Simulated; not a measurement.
Bands of Tc

```
CELL_PARAMETERS angstrom
2.74000 0.00000 0.00000
-1.37000 2.37291 0.00000
0.00000 0.00000 4.39800
ATOMIC_POSITIONS crystal
Tc 0.33333 0.66667 0.25000
Tc 0.66667 0.33333 0.75000
```

Atoms are numbered in the order listed.

The cell is COD entry 1541062, as deposited and not checked against the literature; nothing was relaxed.

The calculation used DFT, r2SCAN, all-electron LAPW, scalar-relativistic.

Settings: a Γ-centred 17×17×9 k mesh, Fermi–Dirac smearing of 0.08 eV, basis error target 1 meV/atom, no spin polarisation.

Points in fractions of the reciprocal vectors of this cell: Γ (0, 0, 0), M (0.5, 0, 0), K (0.333, 0.333, 0), A (0, 0, 0.5), L (0.5, 0, 0.5), H (0.333, 0.333, 0.5). The path runs Γ–M–K–Γ–A–L–H–A–L. Energies are in eV from the Fermi level; (×n) counts levels within 4 meV of each other, which need not be degenerate by symmetry.

Problem. Metal or insulator at this level of theory?

Solution. No gap opens: metallic or semimetallic.

Problem. Tabulate bands 27 to 34, counted from the lowest band of the run, along the path.

Solution. 
```json
{"k (1/Å)": "0.00", "point": "Γ", "band 27": "-1.59", "band 28": "-1.59", "band 29": "-1.55", "band 30": "-0.85", "band 31": "-0.85", "band 32": "-0.10", "band 33": "-0.10", "band 34": "1.68"}
{"k (1/Å)": "0.26", "point": "", "band 27": "-2.22", "band 28": "-1.26", "band 29": "-1.11", "band 30": "-0.95", "band 31": "-0.68", "band 32": "-0.54", "band 33": "-0.35", "band 34": "0.32"}
{"k (1/Å)": "0.53", "point": "", "band 27": "-2.81", "band 28": "-2.32", "band 29": "-1.48", "band 30": "-0.90", "band 31": "-0.31", "band 32": "-0.30", "band 33": "-0.14", "band 34": "0.34"}
{"k (1/Å)": "0.79", "point": "", "band 27": "-3.73", "band 28": "-2.51", "band 29": "-1.44", "band 30": "-1.37", "band 31": "-0.77", "band 32": "1.09", "band 33": "1.27", "band 34": "1.60"}
{"k (1/Å)": "1.06", "point": "", "band 27": "-4.64", "band 28": "-1.82", "band 29": "-1.56", "band 30": "-1.09", "band 31": "-0.77", "band 32": "2.47", "band 33": "2.89", "band 34": "3.43"}
{"k (1/Å)": "1.32", "point": "M", "band 27": "-4.82", "band 28": "-1.95", "band 29": "-1.20", "band 30": "-1.01", "band 31": "-0.52", "band 32": "3.07", "band 33": "3.48", "band 34": "3.51"}
{"k (1/Å)": "1.48", "point": "", "band 27": "-4.70", "band 28": "-1.99", "band 29": "-1.24", "band 30": "-1.18", "band 31": "-0.50", "band 32": "3.09", "band 33": "3.30", "band 34": "3.40"}
{"k (1/Å)": "1.63", "point": "", "band 27": "-4.38", "band 28": "-2.09", "band 29": "-1.63", "band 30": "-1.34", "band 31": "-0.45", "band 32": "2.83", "band 33": "3.07", "band 34": "3.21"}
{"k (1/Å)": "1.78", "point": "", "band 27": "-3.98", "band 28": "-2.20", "band 29": "-2.16", "band 30": "-1.52", "band 31": "-0.33", "band 32": "2.41", "band 33": "2.96", "band 34": "3.01"}
{"k (1/Å)": "1.94", "point": "", "band 27": "-3.67", "band 28": "-2.75", "band 29": "-2.13", "band 30": "-1.74", "band 31": "-0.15", "band 32": "2.23", "band 33": "2.74", "band 34": "2.88"}
{"k (1/Å)": "2.09", "point": "K", "band 27": "-3.56", "band 28": "-3.05", "band 29": "-1.97", "band 30": "-1.97", "band 31": "-0.05", "band 32": "2.42", "band 33": "2.42", "band 34": "2.84"}
{"k (1/Å)": "2.39", "point": "", "band 27": "-3.71", "band 28": "-3.05", "band 29": "-2.27", "band 30": "-1.37", "band 31": "-0.47", "band 32": "1.56", "band 33": "2.94", "band 34": "3.10"}
{"k (1/Å)": "2.70", "point": "", "band 27": "-3.94", "band 28": "-3.72", "band 29": "-2.11", "band 30": "-1.21", "band 31": "-0.68", "band 32": "0.61", "band 33": "2.18", "band 34": "3.08"}
{"k (1/Å)": "3.01", "point": "", "band 27": "-3.24", "band 28": "-2.68", "band 29": "-1.48", "band 30": "-1.47", "band 31": "-0.25", "band 32": "-0.15", "band 33": "0.27", "band 34": "1.04"}
{"k (1/Å)": "3.31", "point": "", "band 27": "-2.35", "band 28": "-1.13", "band 29": "-1.11", "band 30": "-0.94", "band 31": "-0.82", "band 32": "-0.58", "band 33": "-0.41", "band 34": "0.26"}
{"k (1/Å)": "3.62", "point": "Γ", "band 27": "-1.59", "band 28": "-1.59", "band 29": "-1.55", "band 30": "-0.85", "band 31": "-0.85", "band 32": "-0.10", "band 33": "-0.10", "band 34": "1.68"}
{"k (1/Å)": "3.76", "point": "", "band 27": "-1.65", "band 28": "-1.65", "band 29": "-1.61", "band 30": "-0.92", "band 31": "-0.92", "band 32": "0.06", "band 33": "0.06", "band 34": "1.34"}
{"k (1/Å)": "3.90", "point": "", "band 27": "-1.78", "band 28": "-1.77", "band 29": "-1.77", "band 30": "-1.10", "band 31": "-1.10", "band 32": "0.45", "band 33": "0.45", "band 34": "0.49"}
{"k (1/Å)": "4.05", "point": "", "band 27": "-1.99", "band 28": "-1.84", "band 29": "-1.84", "band 30": "-1.33", "band 31": "-1.33", "band 32": "-0.53", "band 33": "0.95", "band 34": "0.95"}
{"k (1/Å)": "4.19", "point": "", "band 27": "-2.12", "band 28": "-1.83", "band 29": "-1.83", "band 30": "-1.56", "band 31": "-1.56", "band 32": "-1.44", "band 33": "1.48", "band 34": "1.48"}
{"k (1/Å)": "4.33", "point": "A", "band 27": "-1.99", "band 28": "-1.99", "band 29": "-1.73", "band 30": "-1.73", "band 31": "-1.73", "band 32": "-1.73", "band 33": "1.97", "band 34": "1.97"}
{"k (1/Å)": "4.60", "point": "", "band 27": "-2.60", "band 28": "-2.60", "band 29": "-1.58", "band 30": "-1.58", "band 31": "-1.46", "band 32": "-1.46", "band 33": "1.91", "band 34": "1.91"}
{"k (1/Å)": "4.86", "point": "", "band 27": "-3.19", "band 28": "-3.19", "band 29": "-1.70", "band 30": "-1.70", "band 31": "-0.77", "band 32": "-0.77", "band 33": "1.85", "band 34": "1.85"}
{"k (1/Å)": "5.13", "point": "", "band 27": "-3.36", "band 28": "-3.36", "band 29": "-0.85", "band 30": "-0.85", "band 31": "-0.09", "band 32": "-0.09", "band 33": "2.13", "band 34": "2.13"}
{"k (1/Å)": "5.39", "point": "", "band 27": "-3.71", "band 28": "-3.71", "band 29": "0.15", "band 30": "0.15", "band 31": "0.75", "band 32": "0.75", "band 33": "2.90", "band 34": "2.90"}
{"k (1/Å)": "5.66", "point": "L", "band 27": "-3.87", "band 28": "-3.87", "band 29": "0.17", "band 30": "0.17", "band 31": "1.46", "band 32": "1.46", "band 33": "3.34", "band 34": "3.34"}
{"k (1/Å)": "5.81", "point": "", "band 27": "-3.79", "band 28": "-3.79", "band 29": "-0.19", "band 30": "-0.19", "band 31": "1.39", "band 32": "1.39", "band 33": "3.11", "band 34": "3.11"}
{"k (1/Å)": "5.96", "point": "", "band 27": "-3.57", "band 28": "-3.57", "band 29": "-0.90", "band 30": "-0.90", "band 31": "1.00", "band 32": "1.00", "band 33": "2.98", "band 34": "2.98"}
{"k (1/Å)": "6.11", "point": "", "band 27": "-3.28", "band 28": "-3.28", "band 29": "-1.58", "band 30": "-1.58", "band 31": "0.45", "band 32": "0.45", "band 33": "2.91", "band 34": "2.91"}
{"k (1/Å)": "6.27", "point": "", "band 27": "-3.25", "band 28": "-3.25", "band 29": "-1.89", "band 30": "-1.89", "band 31": "0.03", "band 32": "0.03", "band 33": "2.81", "band 34": "2.81"}
{"k (1/Å)": "6.42", "point": "H", "band 27": "-3.44", "band 28": "-3.44", "band 29": "-1.88", "band 30": "-1.88", "band 31": "-0.09", "band 32": "-0.09", "band 33": "2.73", "band 34": "2.73"}
{"k (1/Å)": "6.73", "point": "", "band 27": "-2.99", "band 28": "-2.99", "band 29": "-1.90", "band 30": "-1.90", "band 31": "-0.22", "band 32": "-0.22", "band 33": "3.10", "band 34": "3.10"}
{"k (1/Å)": "7.03", "point": "", "band 27": "-2.74", "band 28": "-2.74", "band 29": "-2.19", "band 30": "-2.19", "band 31": "-0.29", "band 32": "-0.29", "band 33": "3.14", "band 34": "3.14"}
{"k (1/Å)": "7.34", "point": "", "band 27": "-3.20", "band 28": "-3.20", "band 29": "-2.06", "band 30": "-2.06", "band 31": "-0.46", "band 32": "-0.46", "band 33": "1.99", "band 34": "1.99"}
{"k (1/Å)": "7.64", "point": "", "band 27": "-2.73", "band 28": "-2.73", "band 29": "-1.62", "band 30": "-1.62", "band 31": "-1.35", "band 32": "-1.35", "band 33": "1.89", "band 34": "1.89"}
{"k (1/Å)": "7.95", "point": "A", "band 27": "-1.99", "band 28": "-1.99", "band 29": "-1.73", "band 30": "-1.73", "band 31": "-1.73", "band 32": "-1.73", "band 33": "1.97", "band 34": "1.97"}
```

Run time: the run behind this (2 atoms in its input) needed 67 s of wall time on one thread of Arm Neoverse V1, with a peak memory of 0.67 GiB. The command was `dft run input.yaml --threads 1 --pin off --max-ram 2048MiB --backend cpu --events-out ev --progress --plain --runs-dir out`. The host was shared, and the program was a development build.
